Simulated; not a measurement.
Here is a calculation.

File input.yaml:

```yaml
crystal:
  lattice:
    - [4.155481, 0.0, 0.0]
    - [0.0, 4.155481, 0.0]
    - [0.0, 0.0, 4.155481]
  atoms:
    - { symbol: Pb, position: [0.0, 0.0, 0.0] }
    - { symbol: Hf, position: [0.5, 0.5, 0.5] }
    - { symbol: O, position: [0.5, 0.5, 0.0] }
    - { symbol: O, position: [0.5, 0.0, 0.5] }
    - { symbol: O, position: [0.0, 0.5, 0.5] }
hamiltonian:
  xc: pbe
  pseudopotentials: { kind: paw }
  dispersion: d3bj
kpoints:
  mp_grid: { grid: [7, 7, 7] }
scf:
  occupations: { method: fermi_dirac, width: 0.05 }
output:
  forces: true
  stress: true
  eigenvalues: true
relax:
  f_tol: 0.01
  max_steps: 40
  cell: { stress_tol: 0.05 }
```

Potentials or basis: built-in PAW.

The run is started by

```sh
$ dft run input.yaml --threads 2 --pin off --max-ram 5632MiB --backend cpu --events-out ev --progress --plain --runs-dir out
```

Question: Estimate the relaxed cell.

Answer: a = 4.144 Å, b = 4.144 Å, c = 4.144 Å, α = 90.00°, β = 90.00°, γ = 90.00°.

Question: Estimate the band gap on the k mesh.

Answer: 2.73 eV, indirect (least direct gap 2.83 eV).

Question: Estimate the relaxed volume.

Answer: 14.23 Å³/atom.

Question: Predict the space group after relaxing (to 0.05 Å).

Answer: Pm-3m (No. 221).

Step by step:
```tsv
step	energy change (eV)	largest force (eV/Å)	volume (Å³)
1	0.0000	0.0000	71.76
2	-0.0049	0.0000	70.90
3	-0.0045	0.0000	71.18
4	-0.0028	0.0000	71.18
5	-0.0029	0.0000	71.16
6	-0.0027	0.0000	71.16
```

Caveat: odd divisions of the mesh miss points on the zone boundary, where band edges often lie, so the gap on the mesh can be too wide; the plane-wave basis is chosen anew once the cell has moved, so the energies of steps on either side of that aren't comparable; the pressure holds a Pulay correction of +0.5 GPa for the finite cutoff; spin-orbit coupling is left out, which as a rule narrows the gap of such compounds by several tenths of an eV. A k mesh can miss the band edges.
